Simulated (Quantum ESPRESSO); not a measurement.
The system is SiC (Moissanite 3C).

```
Si C
1.0
     0.00000    2.17900    2.17900
     2.17900    0.00000    2.17900
     2.17900    2.17900    0.00000
Si C
1 1
Direct
  0.00000 0.00000 0.00000
  0.75000 0.75000 0.75000
```

```yaml
Program: Quantum ESPRESSO 7.5
Task: phonons
Functional: WC
Potentials_or_basis: PseudoDojo 0.4.1 SR PBE standard
Cutoff: 1116 eV
Density_cutoff: 4463 eV
k_mesh: 6 × 6 × 6, shifted
Occupations: fermi-dirac, width 0.05 eV
Spin: no spin polarisation
Mixing_beta: 0.5
Most_SCF_iterations: 120
SCF_threshold: 4e-10 Ry
```

The cell and the atoms were relaxed first, to 10.41 Å³/atom (a = 3.088 Å, b = 3.088 Å, c = 3.088 Å, α = 60.00°, β = 60.00°, γ = 60.00°), and the response was taken there.

The first run showed a gap, so the response started from a second, tighter run with fixed occupations.

Q: How polar is the lattice: what are the Born charges, the two dielectric constants and the LO-TO splitting?

A: Born charges ±2.71 e; dielectric constants 7.03 (electrons alone) and 10.38 (static); transverse and longitudinal modes at 784 and 953 cm⁻¹.

Caveat: the potentials were made for another functional, which shifts forces and pressure.

The WC phonon run behind this took 51 s (wall time) on one thread of Intel Xeon 6975P-C (Granite Rapids). The host was shared with other jobs, which can slow a run.
